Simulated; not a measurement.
**Relaxing BaZn**

Method: DFT PBE, scalar-relativistic, plane waves, PAW. Run with 420 eV cutoff, 10×10×10 k-mesh, Gaussian smearing of 0.10 eV, no spin polarisation.

What was changed in CaHg: Ca → Ba, Hg → Zn on all its sites, cell and atoms relaxed.

Input:

```yaml
crystal:
  lattice:
    - [4.0437969482, 0.0, 0.0]
    - [0.0, 4.0437969482, 0.0]
    - [0.0, 0.0, 4.0437969482]
  atoms:
    - { symbol: Ba, position: [0.0, 0.0, 0.0] }
    - { symbol: Zn, position: [0.5, 0.5, 0.5] }
basis:
  ecutwfc: 420
kpoints:
  mp_grid: { grid: [10, 10, 10] }
hamiltonian:
  xc: pbe
scf:
  occupations: { method: gaussian, width: 0.1 }
output:
  forces: true
  stress: true
  eigenvalues: true
relax:
  adjacent_minimum: "off"
  f_tol: 0.01
  max_steps: 60
  cell: { stress_tol: 0.1 }
```

F is the free energy. Steps run on the plane waves of an earlier cell, but the last one, and at times one on the way, on a freshly chosen basis, so a repeated geometry can differ a little in energy.

Steps:

```csv
step,F − F(1) (eV),largest force component (eV/Å),V (Å³/atom),P (GPa)
1,0.0000,0.000,33.063,0.92
2,-0.0060,0.000,33.829,0.39
3,-0.0074,0.000,34.411,0.02
4,-0.0077,0.000,34.411,0.02
```

Relaxed structure:

```cif
data_structure
_symmetry_space_group_name_H-M 'P 1'
_symmetry_Int_Tables_number 1
_cell_length_a 4.0980
_cell_length_b 4.0980
_cell_length_c 4.0980
_cell_angle_alpha 90.000
_cell_angle_beta 90.000
_cell_angle_gamma 90.000
_cell_volume 68.82
loop_
_atom_site_label
_atom_site_type_symbol
_atom_site_fract_x
_atom_site_fract_y
_atom_site_fract_z
_atom_site_occupancy
Ba1 Ba 0.00000 0.00000 0.00000 1
Zn1 Zn 0.50000 0.50000 0.50000 1
```

It takes space group Pm-3m (No. 221, cubic). Conventional cell: a = 4.098 Å, b = 4.098 Å, c = 4.098 Å, α = 90.00°, β = 90.00°, γ = 90.00°. Ba (site symmetry m-3m) is surrounded by 8 Zn at 3.55 Å. Around Zn (site symmetry m-3m) lie 8 Ba at 3.55 Å.

The run converged. The run took roughly 30 core-seconds.